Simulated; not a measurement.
## Structures of LiPd: which is lowest?

Plane-wave DFT with scalar-relativistic PAW potentials, cutoff 420 eV, Γ-centred meshes chosen by cell and gap, Gaussian smearing with energies taken to zero width. Every cell was relaxed (cell and atoms) in a run of its own, within the symmetry of its start. Functional: PBEsol.

Relaxed structures (starts from databases or built by putting these elements on another compound's sites):
A. P-6m2, 2 atoms in the computed cell, a = 2.743 Å, c = 4.143 Å; sites (symmetry × multiplicity) Li -6m2 × 1, Pd -6m2 × 1; start: database
B. Pm-3m, 2 atoms in the computed cell, a = 2.939 Å; sites (symmetry × multiplicity) Li m-3m × 1, Pd m-3m × 1; start: database

Question: Rank them by energy. Could pressure change the order?

Answer:
| structure | group | E − E(lowest) (meV/atom) | V (Å³/atom) | gap on mesh (eV) |
| --- | --- | --- | --- | --- |
| A | P-6m2 | 0.0 | 13.50 | 0.00 |
| B | Pm-3m | 41 | 12.70 | 0.00 |

A is lowest, 41 meV/atom under B. B is denser by 0.80 Å³/atom, so pressure favours it: ΔE/ΔV, with ΔE in eV and 1 eV/Å³ = 160.2 GPa, gives about 8 GPa for equal enthalpy if both cells were rigid, a rough figure since the two compress differently. Other structures may lie lower than all of these, and vibrations aren't counted.

Timing: of two timed runs behind this (PBEsol cell relaxation; inputs of 2 atoms), the shorter needed 1.8 s of wall time and the longer 55 s, on 1 to 4 threads of Intel Xeon 6975P-C (Granite Rapids), where recorded. Some hosts were shared with other jobs. The program was a development build.
